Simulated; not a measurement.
Input and command of a calculation (plane waves; scalar-relativistic PAW potentials unless the input names others):

```yaml
crystal:
  lattice:
    - [4.1879909325, 0.0, 0.0]
    - [0.0, 4.1879909325, 0.0]
    - [0.0, 0.0, 7.618567524]
  atoms:
    - { symbol: Pb, position: [0.0151957374, 0.5151957374, 0.1947162382] }
    - { symbol: Pb, position: [0.4848042626, -0.0151957374, 0.8052837618] }
    - { symbol: Br, position: [-0.0029891137, 0.4970108863, 0.6463639189] }
    - { symbol: Br, position: [0.5029891137, 0.0029891137, 0.3536360811] }
    - { symbol: F, position: [0.4985527029, 0.5014472971, 0.0] }
    - { symbol: F, position: [0.0014472971, -0.0014472971, 0.0] }
basis:
  ecutwfc: 420
kpoints:
  Mp_grid: { grid: [6, 6, 4] }
hamiltonian:
  xc: pbe
  dispersion: d3bj
scf:
  occupations: { method: gaussian, width: 0.05 }
  max_iter: 80
output:
  forces: true
  eigenvalues: true
  stress: true
```

```bash
dft run input.yaml --threads 2 --pin off --max-ram 5120MiB --backend cpu --events-out ev --progress --plain --runs-dir out
```

What will the program do with this input?

The program refuses it, because of a misspelt key (the key kpoints.mp_grid typed as Mp_grid). With the key spelt rightly it is accepted.

Abridged log:
```
Error: YAML parse error: error: line 16 column 3: unknown field `Mp_grid`, expected one of mp_grid, list, band_path, initial_grid, further_shifts
  --> <input>:16:3
   |
14 |   ecutwfc: 420
15 | kpoints:
16 |   Mp_grid: { grid: [6, 6, 4] }
   |   ^ unknown field `Mp_grid`, expected one of mp_grid, list, band_path, initial_grid, further_shifts
17 | hamiltonian:
18 |   xc: pbe
   |
```